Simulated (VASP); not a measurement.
Wanted: the native input for a VASP 6.6.1 run.

| Quantity | Value |
| --- | --- |
| Task | relaxation of cell and atoms |
| Functional | BLYP |
| Dispersion | D3(BJ) |
| Potentials or basis | VASP PAW PBE potentials, release 64 (Sn_d, Sr_sv, O) |
| Cutoff | 600 eV |
| k mesh | 5 × 5 × 5 |
| Occupations | fermi-dirac, width 0.05 eV |
| Spin | no spin polarisation |
| Further INCAR settings | ALGO = Normal; EDIFF = 1e-06; IBRION = 2; EDIFFG = -0.01; NSW = 40; ISIF = 3 |

The structure of Sr3SnO lies in POSCAR:

```
Sr3SnO
1.0
    5.1200000000      0.0000000000      0.0000000000
    0.0000000000      5.1200000000      0.0000000000
    0.0000000000      0.0000000000      5.1200000000
Sn Sr O
1 3 1
Direct
    0.0000000000      0.0000000000      0.0000000000
    0.5000000000      0.5000000000      0.0000000000
    0.5000000000      0.0000000000      0.5000000000
    0.0000000000      0.5000000000      0.5000000000
    0.5000000000      0.5000000000      0.5000000000
```

The input as run:

INCAR

```
AGGAC    = 1.0          
AGGAX    = 1.0          
ALDAC    = 0.0          
ALDAX    = 1.0          
ALGO     = Normal         # electronic algorithm
EDIFF    = 1E-6           # SCF threshold, eV
EDIFFG   = -0.01          # ionic threshold
ENCUT    = 600            # plane-wave cutoff, eV
GGA      = B5             # functional
IBRION   = 2              # ionic algorithm
ISIF     = 3              # what is computed and relaxed
ISMEAR   = -1             # smearing method
IVDW     = 12             # dispersion correction
LASPH    = T              # aspherical terms in the spheres
LCHARG   = F              # write CHGCAR
LREAL    = F              # projectors in reciprocal space
LWAVE    = F              # write WAVECAR
NELM     = 80             # most SCF steps
NSW      = 40             # ionic steps
PREC     = Accurate       # precision mode
SIGMA    = 0.05           # smearing width, eV
VDW_A1   = 0.4298       
VDW_A2   = 4.2359       
VDW_S6   = 1.0          
VDW_S8   = 2.6996
```

KPOINTS

```
k-points
0
Gamma
  5 5 5
```

Potentials or basis: VASP PAW PBE potentials, release 64 (Sn_d, Sr_sv, O).

Command:

```sh
$ cat potpaw_PBE.64/Sn_d/POTCAR potpaw_PBE.64/Sr_sv/POTCAR potpaw_PBE.64/O/POTCAR > POTCAR
$ mpirun -np 1 vasp_std > vasp.out
```

It gave:

```json
{
 "Relaxed volume": "26.39 Å³/atom",
 "Relaxed cell": "a = 5.091 Å, b = 5.091 Å, c = 5.091 Å, α = 90.00°, β = 90.00°, γ = 90.00°",
 "Space group after relaxing (to 0.05 Å)": "Pm-3m (No. 221)",
 "Energy gained by relaxing": "1.2 meV/atom",
 "Ionic steps": "3",
 "Pressure after relaxing": "0.0 GPa",
 "Band gap on the k mesh": "none (metal or under the smearing width)",
 "Dispersion energy per atom": "-0.711 eV"
}
```

Caveat: the PAW data sets were made with another functional, which shifts forces and pressure a little; pairwise dispersion overbinds metals, which lowers pressure and volume.

Run time: 2.5 min on 1 thread of Intel(R) Xeon(R) Platinum 8375C CPU @ 2.90GHz (Ice Lake), with other jobs on the host, peak memory 0.3 GiB.
